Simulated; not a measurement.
NbN: frozen-core PAW against all-electron methods

```yaml
crystal:
  lattice:
    - [2.99667, 0.00000, 0.00000]
    - [-1.49834, 2.59519, 0.00000]
    - [0.00000, 0.00000, 5.53800]
  atoms:
    - { symbol: Nb, position: [0.33333, 0.66667, 0.25000] }
    - { symbol: Nb, position: [0.66667, 0.33333, 0.75000] }
    - { symbol: N, position: [0.00000, 0.00000, 0.00000] }
    - { symbol: N, position: [0.00000, 0.00000, 0.50000] }
```

Atoms are numbered in the order listed.

Conventional cell: a = 2.997 Å, b = 2.997 Å, c = 5.538 Å, α = 90.00°, β = 90.00°, γ = 120.00°. Around Nb (atom 1) lie 6 N at 2.22 Å. N (atom 3) is surrounded by 6 Nb at 2.22 Å.

The cell comes from COD entry 1539168, which wasn't checked; take it as a given geometry. The listed cell was then made from it by scaling, straining or moving an atom.

Levels of theory: DFT, PBEsol, PAW with the program's default frozen-core files, scalar-relativistic; DFT, PBEsol, all-electron PAW with datasets made for the crystal, scalar-relativistic; DFT, PBEsol, all-electron LAPW, scalar-relativistic.

For PAW: a Γ-centred 14×14×7 k mesh, Fermi–Dirac smearing of 0.05 eV, cutoff 420 eV, no spin polarisation; the PAW files were made with PBE, and the program remakes their frozen cores for this functional. The crystal-made all-electron datasets (AE datasets) take a cutoff of 340 eV at this cell. LAPW targets a basis error of 0.5 meV/atom. The runs share mesh, smearing and spin set-up. Plane-wave (PAW) pressures include the program's estimate of the Pulay term.

Stress and pressure are positive in compression.

The change that made this cell: equal xx and yy strain of +1 %.

Spin–orbit coupling is left out, which moves gradients at and beside heavy atoms by some per cent and at worst by a factor of two.

In a metal, gradients converge slowly with the k mesh: the values move by tens of per cent from one mesh to another, at times in sign, so only the comparison on one mesh counts.

```csv
quantity,PAW,AE datasets,LAPW
pressure (GPa),-9.92,-9.91,-9.91
stress xx (GPa),-11.06,-11.04,-11.04
stress zz (GPa),-7.63,-7.67,-7.67
field gradient Vzz at Nb1 (10²¹ V/m²),?,?,–
field gradient Vzz at N3 (10²¹ V/m²),-0.92,-0.91,–
```

**Question.** Fill in "PAW" for the row "field gradient Vzz at Nb1 (10²¹ V/m²)".

**Answer.** 3.97.

**Question.** What belongs in the row "field gradient Vzz at Nb1 (10²¹ V/m²)", column "AE datasets"?

**Answer.** 4.04.

Cost: 3 timed runs behind this (inputs of 4 atoms) needed 7.2 to 90 s of wall time each, on one thread of Arm Neoverse V1. Launch command: `dft run input.yaml --threads 1 --pin off --max-ram 6144MiB --backend cpu --events-out ev --progress --plain --runs-dir out`. The hosts were shared, so the times are rough. The program was a development build.
